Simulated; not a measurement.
## Ta2Tl4S11: field gradients at two levels of theory

Cell: a Materials Project structure (computed, not necessarily an observed phase) whose atoms were relaxed with PBE, the cell held.

Space group P-1 (No. 2); a = 8.0019, b = 9.0165, c = 13.3193 Å, α = 72.13°, β = 89.21°, γ = 85.25°.

| site | Wyckoff | site symmetry | x | y | z |
| --- | --- | --- | --- | --- | --- |
| Ta1 | 2i | 1 | 0.6655 | 0.8890 | 0.8095 |
| Ta3 | 2i | 1 | 0.8751 | 0.6374 | 0.6954 |
| Tl5 | 2i | 1 | 0.7597 | 0.5791 | 0.4153 |
| Tl7 | 2i | 1 | 0.4993 | 0.7276 | 0.1142 |
| Tl9 | 2i | 1 | 0.7844 | 0.0339 | 0.4270 |
| Tl11 | 2i | 1 | 0.9418 | 0.2366 | 0.0226 |
| S13 | 2i | 1 | 0.9938 | 0.2906 | 0.4664 |
| S15 | 2i | 1 | 0.6100 | 0.8102 | 0.6288 |
| S17 | 2i | 1 | 0.9527 | 0.3548 | 0.7537 |
| S19 | 2i | 1 | 0.8961 | 0.5114 | 0.1856 |
| S21 | 2i | 1 | 0.6044 | 0.5709 | 0.6482 |
| S23 | 2i | 1 | 0.6360 | 0.1364 | 0.6668 |
| S25 | 2i | 1 | 0.2718 | 0.0425 | 0.0434 |
| S27 | 2i | 1 | 0.4778 | 0.6828 | 0.8819 |
| S29 | 2i | 1 | 0.2694 | 0.3997 | 0.1116 |
| S31 | 2i | 1 | 0.0422 | 0.1333 | 0.2535 |
| S33 | 2i | 1 | 0.4125 | 0.0708 | 0.7468 |

One atom of each set is listed.

First run. All values are calculated (DFT, PBE, plane waves and PAW, scalar-relativistic, 420 eV cutoff, Γ-centred 4×4×3 k-points, Fermi–Dirac smearing 0.02 eV), not measured.

| site | V_zz (10²¹ V/m²) | η |
| --- | --- | --- |
| Ta1 | 13.84 | 0.49 |
| Ta3 | 15.41 | 0.55 |
| Tl9 | 8.46 | 0.65 |
| Tl11 | 13.53 | 0.89 |
| S13 | -4.16 | 0.48 |
| S15 | 21.4 | 0.40 |
| S17 | 22.8 | 0.42 |
| S19 | 21.8 | 0.35 |
| S21 | 21.9 | 0.40 |
| S23 | 23.8 | 0.40 |
| S25 | 3.69 | 1.00 |
| S27 | 22.9 | 0.42 |
| S31 | -6.35 | 0.16 |
| S33 | 21.6 | 0.48 |

Second run. The same atoms and settings, except that the functional is PBEsol.

(1) What does the second run give?

Results:

(1) 

| site | V_zz | η | change of V_zz |
| --- | --- | --- | --- |
| Ta1 | 13.68 | 0.50 | -0.16 |
| Ta3 | 15.26 | 0.57 | -0.15 |
| Tl9 | 8.69 | 0.64 | +0.23 |
| Tl11 | 13.52 | 0.90 | -0.01 |
| S13 | -4.54 | 0.45 | -0.38 |
| S15 | 20.9 | 0.39 | -0.47 |
| S17 | 22.4 | 0.41 | -0.47 |
| S19 | 21.3 | 0.34 | -0.53 |
| S21 | 21.4 | 0.39 | -0.50 |
| S23 | 23.3 | 0.39 | -0.51 |
| S25 | -4.06 | 0.92 | – |
| S27 | 22.3 | 0.41 | -0.55 |
| S31 | -6.03 | 0.18 | +0.32 |
| S33 | 21.1 | 0.48 | -0.48 |

The largest change of V_zz along a kept axis is on S27, from 22.9 to 22.3. In per cent, |V_zz| changes by -1 on Ta, 0 to +3 on Tl, -5 to +9 on S (all sites that start above 0.5, bar those whose gradient vanishes or changes sign or whose main axis turns by over 40°). On S25 the largest principal value lies along another axis in the second run, so the two V_zz can't be compared directly. The table leaves out 3 of the 17 sites, with |V_zz| up to 21.27; their tensors move by 0.46 at most along any direction. The statements above cover all sites.

Spin–orbit coupling is left out, which by the program's warning shifts gradients at and beside heavy atoms such as Tl by some per cent, and by up to a factor of two.
For the first run: With these PAW files V_zz is typically within 2 to 3 % of all-electron values, but misses above 10 % occur on Ta.
For the second run: The largest force is 0.3 eV/Å, so the atoms aren't at the calculated equilibrium and relaxing them would move these values.

Time and hardware: of two timed runs behind this (inputs of 34 atoms), the shorter took 2.5 min of wall time and the longer 7.1 min, on 4 threads of Arm Neoverse V2. Launch command: `dft run input.yaml --threads 4 --pin off --max-ram 8192MiB --backend cpu --events-out ev --progress --plain --runs-dir out`. The hosts were shared, so the times are rough. The program was a development build.
